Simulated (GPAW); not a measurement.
Runs of GPAW 26.7.0 on AlP. Symmetry: F-43m, No. 216, cubic system. Conventional cell: a = 5.451 Å, b = 5.451 Å, c = 5.451 Å, α = 90.00°, β = 90.00°, γ = 90.00°. P (site symmetry -43m) has 4 Al at 2.36 Å as nearest neighbours. Al (site symmetry -43m) is surrounded by 4 P at 2.36 Å. 

```tsv
task	level	potentials or basis	k mesh	cutoff (eV)	eigensolver	maxiter	band path	band points	mesh quality	gap on the mesh (eV)	pressure (GPa)	V0 of scaled cells (Å³/atom)	B0 (GPa)
equation of state	BLYP+D3	PAW data sets generated in the run's folder for this functional, pw	8 × 8 × 8	600	davidson	150	-	-	not flagged	-	-	(b)	83
single point	YS-PBE0	GPAW PAW data sets (gpaw-data 1.2.1), pw	4 × 4 × 4	450	-	60	-	-	coarse	(c)	-	-	-
band structure	SCAN	GPAW PAW data sets (gpaw-data 1.2.1), pw	8 × 8 × 8	600	-	150	GXWKGLUWLK,UX	80	not flagged	(a)	1.0	-	-
band structure	rSCAN	GPAW PAW data sets (gpaw-data 1.2.1), pw	8 × 8 × 8	600	-	150	GXWKGLUWLK,UX	80	not flagged	1.90	1.1	-	-
equation of state	LDA	PAW data sets generated in the run's folder for this functional, pw	8 × 8 × 8	600	-	150	-	-	not flagged	-	-	20.09	90
```

Alike in all rows: no spin polarisation; cell as given; smearing fermi-dirac 0.05 eV.

Estimate the missing entries.

(a) 1.91; (b) 20.81; (c) 2.47.

Caveats: some runs use coarse meshes; the PAW data sets were made with another functional, which shifts forces and pressure a little (some runs); exact exchange converges slowly with the k mesh, and this mesh is small (some runs).

A k mesh can miss the band edges.

Wall time of the runs with 2 atoms in the input: BLYP+D3 equation of state, 69 s; LDA equation of state, 69 s; SCAN band structure, 98 s; rSCAN band structure, 1.7 min; YS-PBE0 single point, 6 min. They ran on one thread of Intel Xeon at 2.7 GHz. This isn't a like-for-like benchmark. The hosts were shared, so the times are rough.
